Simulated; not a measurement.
In2Ag: computed properties

Level of theory: DFT r2SCAN, scalar-relativistic, plane waves, PAW.

Settings: cutoff 500 eV, Γ-centred mesh 8×8×8 on the computed 6-atom cell, Gaussian smearing of 0.10 eV; no spin polarisation.

The structure is relaxed at this level of theory with its symmetry kept. Whether it is the stable form of this composition wasn't checked.

```
In Ag
1.0
    -3.42658    3.42658    2.86758
     3.42658   -3.42658    2.86758
     3.42658    3.42658   -2.86758
In Ag
4 2
Direct
  0.15519 0.65519 0.81038
  0.65519 0.84481 0.50000
  0.84481 0.34481 0.18962
  0.34481 0.15519 0.50000
  0.75000 0.75000 0.00000
  0.25000 0.25000 0.00000
```

* Space group: I4/mcm (No. 140)
* Volume per atom: 22.45 Å³
* Formation energy from the elements' standard states (uncorrected): -0.037 eV/atom
* Generalised Kohn–Sham band gap: none (metal)
* Density of states at the Fermi level: 2.31 states/eV per cell
* Löwdin character within 0.5 eV of the Fermi level: In 5p 67 %, In 5s 19 %
* Bulk modulus: 61 GPa
* Its pressure derivative: 5.8
* Bader charges (e): In (4 in the cell) 0.21, Ag (2 in the cell) -0.43

Time and hardware: 11 of the runs behind this needed 11 s to 4.3 min of wall time each (median 2.8 min), on one thread of Arm Neoverse V1 or Arm Neoverse V2 (where recorded). Some hosts were shared, and the program was a development build.
